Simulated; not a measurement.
Run this with the program through its Python package and show what comes out.

`soc_alas.py`
```python
"""What spin-orbit coupling does to the bands of AlAs."""

import logging
import sys

import dft as az

logging.basicConfig(stream=sys.stdout, format="%(name)s: %(message)s")
logger = logging.getLogger("run")
logger.setLevel(logging.INFO)

lattice = az.Lattice.of(
    (4.00239, 0.0, 0.0),
    (-2.0012, 3.46617, 0.0),
    (0.0, 0.0, 6.5778),
)
sites = [
    ("Al", (1 / 3, 2 / 3, 0.00068)),
    ("Al", (2 / 3, 1 / 3, 0.50068)),
    ("As", (1 / 3, 2 / 3, 0.37532)),
    ("As", (2 / 3, 1 / 3, 0.87532)),
]
alas = az.Crystal(lattice=lattice)
for symbol, position in sites:
    alas = alas.atom(symbol, position)

model = (
    alas.calculation()
    .functional(az.Functional.PBESOL)
    .kpoints(6, 6, 4)
    .occupations(az.OccupationsMethod.FIXED)
    .band_table()
)
for label, variant in (("scalar-relativistic", model), ("spin-orbit", model.spin(soc=True))):
    summary = variant.run().report
    zero = summary["band_edges_ev"][0] if summary.get("band_edges_ev") else summary["fermi_energy_ev"]
    near = [round(e - zero, 3) for e in summary["eigenvalues_ev"][0] if abs(e - zero) < 4]
    print(label)
    print("  band edges (eV):", [round(e, 3) for e in summary.get("band_edges_ev") or []] or "none reported")
    print("  levels at k =", summary["kpoints_frac"][0], "within 4 eV of the zero:", near)
```

`python soc_alas.py` gives:
```text
DeckWarning: basis.ecutwfc = 420 eV, auto-derived from the records' recommended cutoffs: set by Al (normal level)
scalar-relativistic
  band edges (eV): [6.309, 7.969]
  levels at k = [0.0, 0.0, 0.0] within 4 eV of the zero: [-0.971, -0.971, -0.124, -0.0, 0.0, 1.717, 1.931, 3.953, 3.953]
spin-orbit
  band edges (eV): [6.411, 7.969]
  levels at k = [0.0, 0.0, 0.0] within 4 eV of the zero: [-1.16, -1.16, -0.989, -0.989, -0.362, -0.362, -0.073, -0.073, -0.0, 0.0, 1.616, 1.616, 1.83, 1.83, 3.845, 3.845, 3.858, 3.858]
```
(Warnings from the package without file and line, repeats left out.)

Caveats:
- The computed bands are complete only to about 3.0 eV above the Fermi level.
- The structure comes from a database of computed cells and needn't be a stable or known phase.
- Gaps and levels are Kohn-Sham values on a finite set of k-points.
- With spin-orbit coupling each level holds one electron and, with inversion or at time-reversal points, comes in pairs; a window in energy can cut a split set.
- Wall time of the script: 13 s on 1 thread of Intel(R) Xeon(R) Processor @ 2.30GHz, with other jobs on the host, peak memory 0.72 GiB.
